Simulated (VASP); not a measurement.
Crystal: MgF2.

```
CELL_PARAMETERS angstrom
5.01234 0.00000 0.00000
0.00000 5.01234 0.00000
0.00000 0.00000 5.01234
ATOMIC_POSITIONS crystal
Mg 0.00000 0.50000 0.50000
Mg 0.50000 0.50000 0.00000
Mg 0.50000 0.00000 0.50000
Mg 0.00000 0.00000 0.00000
F 0.33993 0.16007 0.83993
F 0.16007 0.83993 0.33993
F 0.83993 0.33993 0.16007
F 0.66007 0.66007 0.66007
F 0.33993 0.33993 0.33993
F 0.16007 0.66007 0.83993
F 0.83993 0.16007 0.66007
F 0.66007 0.83993 0.16007
```

The cell comes from a database or a generator and needn't be the stable form of this composition.

Base run:

| Item | Value |
| --- | --- |
| Program | VASP 6.6.1 |
| Functional | r2SCAN |
| Potentials or basis | VASP PAW PBE potentials, release 64 (Mg, F) |
| Cutoff | 520 eV |
| k mesh | 5 × 5 × 5 |
| Occupations | fermi-dirac, width 0.02 eV |
| Spin | no spin polarisation |

Its results: band gap on the k mesh 7.62 eV, direct; pressure -6.1 GPa; largest force 0.014 eV/Å.

**Question.** The run is repeated on the same cell with these changes: functional from r2SCAN to PBE. What comes out?

**Answer.** Band gap on the k mesh 6.69 eV, direct; pressure -0.7 GPa; largest force 0.004 eV/Å.

r2SCAN gives the wider gap, since meta-GGAs in the generalised Kohn-Sham scheme recover part of the derivative discontinuity.

Caveats: an odd mesh through Γ misses points on the zone boundary, where band edges often lie; the PAW data sets were made with another functional, which shifts forces and pressure a little (some runs).

Of two timed runs behind this (inputs of 12 atoms), the shorter took 34 s of wall time and the longer 2.2 min, on one MPI rank of Intel Xeon Platinum 8559C (Emerald Rapids). Launch command: `mpirun -np 1 vasp_std > vasp.out`. The hosts were shared with other jobs.
